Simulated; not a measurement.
## Pressure against volume: GdSe

Space group Fm-3m (No. 225). a = 5.771 Å, b = 5.771 Å, c = 5.771 Å, α = 90.00°, β = 90.00°, γ = 90.00°
| atom | site | symmetry | x | y | z |
| --- | --- | --- | --- | --- | --- |
| Gd | 4a | m-3m | 0.0000 | 0.0000 | 0.0000 |
| Se | 4b | m-3m | 0.5000 | 0.0000 | 0.0000 |

The runs use the primitive cell with vectors (0.000, 2.885, 2.885), (2.885, 0.000, 2.885), (2.885, 2.885, 0.000) Å, to which the k mesh refers.

The cell is COD entry 9008640, as deposited and not checked against the literature; nothing was relaxed.

Semilocal functionals without a Hubbard term describe localised f shells poorly; where the shell is localised, the real material differs.

Other magnetic orders may lie lower; this is the state that the run reached.

No spin–orbit coupling, which matters for the heavy atoms here.

All numbers are computed: DFT, PBE, all-electron LAPW, scalar-relativistic; DFT, PBE, PAW with the program's default frozen-core files, scalar-relativistic.

For LAPW: a Γ-centred 12×12×12 k mesh, Fermi–Dirac smearing of 0.05 eV, basis error target 0.25 meV/atom, spin-polarised from start moments Gd1 7 μB. PAW takes a cutoff of 420 eV at this cell. The runs share mesh, smearing and spin set-up. Plane-wave (PAW) pressures include the program's estimate of the Pulay term.

The cell above is scaled evenly, with fractional coordinates and shape held.

```csv
V/V(cell),V (Å³/atom),"P, LAPW (GPa)","P, PAW (GPa)","moment, LAPW (μB)","free energy over the lowest listed, PAW (meV/atom)"
0.9600,23.064,?,?,?,?
0.9800,23.544,5.11,5.10,6.80,23.4
1.0000,24.025,3.37,3.35,6.79,10.8
1.0200,24.505,1.80,1.78,6.79,3.2
1.0400,24.986,0.39,0.37,6.79,0.0
```

(1) Fill in the row V/V(cell) = 0.9600.

Answers

(1) P, LAPW (GPa) = 7.06, P, PAW (GPa) = 7.05, moment, LAPW (μB) = 6.80, free energy over the lowest listed, PAW (meV/atom) = 41.6.

Run times: 10 timed runs behind this (inputs of 2 atoms) took 19 s to 2.3 min of wall time each (median 68 s), on one thread of Arm Neoverse V1. Launch command: `dft run input.yaml --threads 1 --pin off --max-ram 3072MiB --backend cpu --events-out ev --progress --plain --runs-dir out`. The hosts were shared, and the program was a development build.
